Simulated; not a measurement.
NaI (Fm-3m): LDA against r²SCAN and PBEsol

```
CELL_PARAMETERS angstrom
0.00000 3.13109 3.13109
3.13109 0.00000 3.13109
3.13109 3.13109 0.00000
ATOMIC_POSITIONS crystal
Na 0.00000 0.00000 0.00000
I 0.50000 0.50000 0.50000
```

This cell (30.70 Å³ an atom) was relaxed by PAW under LDA, and each functional gets its own cell relaxed so. Quantity: Kohn-Sham band edges (generalised Kohn-Sham for r²SCAN; the gap between refined extrema, the direct gap on the fine mesh).

Runs: (1) LDA, all-electron LAPW, scalar-relativistic; k mesh 6×6×6, fixed occupations, basis error target 1 meV/atom. (2) r²SCAN, all-electron LAPW, scalar-relativistic; k mesh 6×6×6, fixed occupations, basis error target 1 meV/atom. (3) PBEsol, all-electron LAPW, scalar-relativistic; k mesh 8×8×8, fixed occupations, basis error target 1 meV/atom.

Under LDA: gap = 3.62 eV, least direct gap = 3.62 eV, electron conductivity mass = 0.242 mₑ, ε∞ without local fields (PAW) = 4.13.

Problem. Which way does r²SCAN move the volume, and by how much?

Solution. a = 6.467 Å, 33.80 Å³ an atom: 10.1 % larger.

Problem. What does r²SCAN give for these quantities?

Solution. 

| quantity | LDA | r²SCAN | change |
| --- | --- | --- | --- |
| gap | 3.62 eV | 4.44 eV | +23 % |
| least direct gap | 3.62 eV | 4.44 eV | +23 % |
| electron conductivity mass | 0.242 mₑ | 0.282 mₑ | +17 % |
| ε∞ without local fields (PAW) | 4.13 | 3.42 | -17 % |

Problem. Which way does PBEsol move the volume, and by how much?

Solution. a = 6.401 Å, 32.78 Å³ an atom: 6.8 % larger.

Problem. What does PBEsol give for these quantities?

Solution. 

| quantity | LDA | PBEsol | change |
| --- | --- | --- | --- |
| gap | 3.62 eV | 3.60 eV | under 1 % |
| least direct gap | 3.62 eV | 3.60 eV | under 1 % |
| electron conductivity mass | 0.242 mₑ | 0.257 mₑ | +6 % |
| ε∞ without local fields (PAW) | 4.13 | 3.92 | -5 % |

Keep in mind: no spin-orbit coupling on heavy atoms; semilocal gaps are low, and light masses and ε∞ follow the gap.

Cost: 9 timed runs behind this (inputs of 2 atoms) took 5 to 73 s of wall time each (median 27 s), on one thread of Arm Neoverse V1 or Arm Neoverse V2. For example: LDA band structure (2 runs), 22 to 27 s each; PBEsol band structure (2 runs), 29 to 36 s each; r2SCAN band structure (2 runs), 38 to 73 s each. Launch command: `dft run input.yaml --threads 1 --pin off --max-ram 3072MiB --backend cpu --events-out ev --progress --plain --runs-dir out`. The times give a sense of scale, and aren't a controlled comparison. The hosts were shared with other jobs. The program was a development build.
